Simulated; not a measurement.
## Rb2MoO4: field gradients at two levels of theory

Cell: a Materials Project structure (computed, not necessarily an observed phase).

Space group C2/m (No. 12); a = 12.8293, b = 6.2234, c = 7.8646 Å, β = 115.87°.

```csv
site,Wyckoff,site symmetry,x,y,z
Rb1,4i,m,0.1547,0.0000,0.7465
Rb3,4i,m,0.5120,0.0000,0.2381
Mo,4i,m,0.8249,0.0000,0.7768
O7,8j,1,0.3580,0.2682,0.9208
O11,4i,m,0.3263,0.0000,0.3717
O13,4i,m,0.9074,0.0000,0.6454
```

One atom of each set is listed; the run and its k-mesh use a cell of 14 atoms with edges of 7.13, 7.13, 7.86 Å.

First run. Level of theory: DFT, PBE, plane waves and PAW, scalar-relativistic, 420 eV cutoff, Γ-centred 5×5×4 k-points, Fermi–Dirac smearing 0.02 eV.

```json
{"site": "Rb1", "V_zz (10²¹ V/m²)": "3.55", "η": "0.83"}
{"site": "Rb3", "V_zz (10²¹ V/m²)": "-3.20", "η": "0.45"}
{"site": "Mo", "V_zz (10²¹ V/m²)": "-2.71", "η": "0.50"}
{"site": "O7", "V_zz (10²¹ V/m²)": "1.16", "η": "0.94"}
{"site": "O11", "V_zz (10²¹ V/m²)": "1.16", "η": "0.38"}
{"site": "O13", "V_zz (10²¹ V/m²)": "1.16", "η": "0.60"}
```

Second run. The same atoms and settings, except that the functional is r2SCAN and the cutoff is 500 eV.

Task: Given the first result, estimate the second.

Result: 

```csv
site,V_zz,η,change of V_zz
Rb1,3.70,0.83,+0.15
Rb3,-3.33,0.46,-0.13
Mo,-2.79,0.45,-0.08
O7,1.35,0.79,+0.19
O11,1.27,0.38,+0.11
O13,1.29,0.58,+0.13
```

The largest change of V_zz is on O7, from 1.16 to 1.35. In per cent, |V_zz| changes by +4 on Rb, +3 on Mo, +9 to +17 on O (all sites that start above 0.5).

Without spin–orbit coupling (the program notes it for Mo and Rb) the gradients can shift by some per cent, and by up to a factor of two, as the program warns.
For the first run: The largest force is 0.5 eV/Å, so the atoms aren't at the calculated equilibrium and relaxing them would move these values.

Time and hardware: of two timed runs behind this (inputs of 14 atoms), the shorter took 33 s of wall time and the longer 52 s, on one thread of Intel Xeon 6975P-C (Granite Rapids). Launch command: `dft run input.yaml --threads 1 --pin off --max-ram 2560MiB --backend cpu --events-out ev --progress --plain --runs-dir out`. The hosts were shared, and the program was a development build.
